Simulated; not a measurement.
**How far is PAW off for InHg?**

```
CELL_PARAMETERS angstrom
1.76186 1.01721 4.33001
-1.76186 1.01721 4.33001
0.00000 -2.03442 4.33001
ATOMIC_POSITIONS crystal
In 0.50000 0.50000 0.50000
Hg 0.00000 0.00000 0.00000
```

Atoms are numbered in the order listed.

Conventional cell: a = 3.524 Å, b = 3.524 Å, c = 12.990 Å, α = 90.00°, β = 90.00°, γ = 120.00°. In (atom 1) is surrounded by 6 Hg at 2.97 Å. Hg (atom 2) has 6 In at 2.97 Å as nearest neighbours.

The cell is COD entry 2106113, as deposited and not checked against the literature; nothing was relaxed. The listed cell was then made from it by scaling, straining or moving an atom.

No spin–orbit coupling, which matters for the heavy atoms here.

Levels of theory: DFT, PBEsol, PAW with the program's default frozen-core files, scalar-relativistic; DFT, PBEsol, all-electron LAPW, scalar-relativistic.

For PAW: a Γ-centred 11×11×11 k mesh, Fermi–Dirac smearing of 0.05 eV, cutoff 420 eV, no spin polarisation; the PAW files were made with PBE, and the program remakes their frozen cores for this functional. LAPW targets a basis error of 1 meV/atom. The runs share mesh, smearing and spin set-up. Plane-wave (PAW) pressures include the program's estimate of the Pulay term.

Stress and pressure are positive in compression.

The change that made this cell: volume scaled by 0.96.

PAW results:

```tsv
quantity	PAW
pressure (GPa)	2.54
stress xx (GPa)	2.47
stress zz (GPa)	2.68
```

Question: What does LAPW (all electrons) give for the same quantities?

Answer: 
| quantity | LAPW |
| --- | --- |
| pressure (GPa) | 2.55 |
| stress xx (GPa) | 2.48 |
| stress zz (GPa) | 2.70 |

Time and hardware: of two timed runs behind this (inputs of 2 atoms), the shorter took 8.4 s of wall time and the longer 52 s, on one thread of Arm Neoverse V2. Launch command: `dft run input.yaml --threads 1 --pin off --max-ram 3072MiB --backend cpu --events-out ev --progress --plain --runs-dir out`. The hosts were shared, and the program was a development build.
